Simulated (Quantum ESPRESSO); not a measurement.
A run of Quantum ESPRESSO 7.5 is set up as follows.

pw.in

```
&CONTROL
  calculation = 'scf'
  prefix = 'pwscf'
  outdir = './tmp'
  pseudo_dir = './pseudo'
  tprnfor = .true.
  disk_io = 'low'
/
&SYSTEM
  ibrav = 0
  celldm(1) = 8
  nat = 7
  ntyp = 3
  ecutwfc = 70
  nbnd = 42
  occupations = 'smearing'
  smearing = 'gaussian'
  degauss = 0.00073499
/
&ELECTRONS
  conv_thr = 7d-09
  electron_maxstep = 150
  mixing_beta = 0.3
  mixing_mode = 'local-TF'
/
ATOMIC_SPECIES
S     32.0600 S.upf
Ta   180.9479 Ta.upf
In   114.8180 In.upf
CELL_PARAMETERS alat
  0.7832325993135   0.0000000000000   0.0000000000000
 -0.3916162996581   0.6782993280648   0.0000000000000
  0.0000000000000   0.0000000000000   6.3628961686413
ATOMIC_POSITIONS crystal
S      0.6666666700    0.3333333400    0.2784295382
Ta     0.0000000000    0.0000000000    0.3360902725
S      0.6666666700    0.3333333400    0.3937510069
In     0.6666666700    0.3333333400    0.5000000000
S      0.6666666700    0.3333333400    0.6062489931
Ta     0.0000000000    0.0000000000    0.6639097275
S      0.6666666700    0.3333333400    0.7215704618
K_POINTS automatic
9 9 1 0 0 0
```

File pp_density.in:

```
&INPUTPP
  prefix = 'pwscf'
  outdir = './tmp'
  filplot = 'density.dat'
  plot_num = 0
/
&PLOT
  nfile = 1
  filepp(1) = 'density.dat'
  iflag = 3
  output_format = 6
  fileout = 'density.cube'
/
```

File pp_potential.in:

```
&INPUTPP
  prefix = 'pwscf'
  outdir = './tmp'
  filplot = 'potential.dat'
  plot_num = 11
/
&PLOT
  nfile = 1
  filepp(1) = 'potential.dat'
  iflag = 3
  output_format = 6
  fileout = 'potential.cube'
/
```

Contents of pp_elf.in:

```
&INPUTPP
  prefix = 'pwscf'
  outdir = './tmp'
  filplot = 'elf.dat'
  plot_num = 8
/
&PLOT
  nfile = 1
  filepp(1) = 'elf.dat'
  iflag = 3
  output_format = 6
  fileout = 'elf.cube'
/
```

Potentials or basis: PseudoDojo 0.4.1 SR PBE standard.

Run with:

```sh
$ OMP_NUM_THREADS=1 mpirun -n 2 pw.x -nk 2 -in pw.in > pw.out
$ OMP_NUM_THREADS=1 mpirun -n 1 pp.x -in pp_density.in > pp_density.out
$ OMP_NUM_THREADS=1 mpirun -n 1 pp.x -in pp_potential.in > pp_potential.out
$ OMP_NUM_THREADS=1 mpirun -n 1 pp.x -in pp_elf.in > pp_elf.out
```

Problem. What does it give for the work function of the upper face?

Solution. 5.75 eV.

Problem. Predict the work function of the lower face.

Solution. 5.75 eV.

Problem. What does it give for the band gap on the k mesh?

Solution. None (metal or under the smearing width).

Problem. Predict the largest force.

Solution. 0.280 eV/Å.

Forces in eV/Å, atoms in the order of the input:
```
S    0.000  0.000 -0.043
Ta   0.000  0.000 -0.280
S    0.000  0.000  0.204
In   0.000  0.000  0.000
S    0.000  0.000 -0.204
Ta   0.000  0.000  0.280
S    0.000  0.000  0.043
```

Spin-orbit coupling is left out, which matters for the levels of Ta.

Timing: the Quantum ESPRESSO run behind this took 3.3 min on 2 MPI ranks of Arm Neoverse V1. The host was shared with other jobs, which can slow a run.
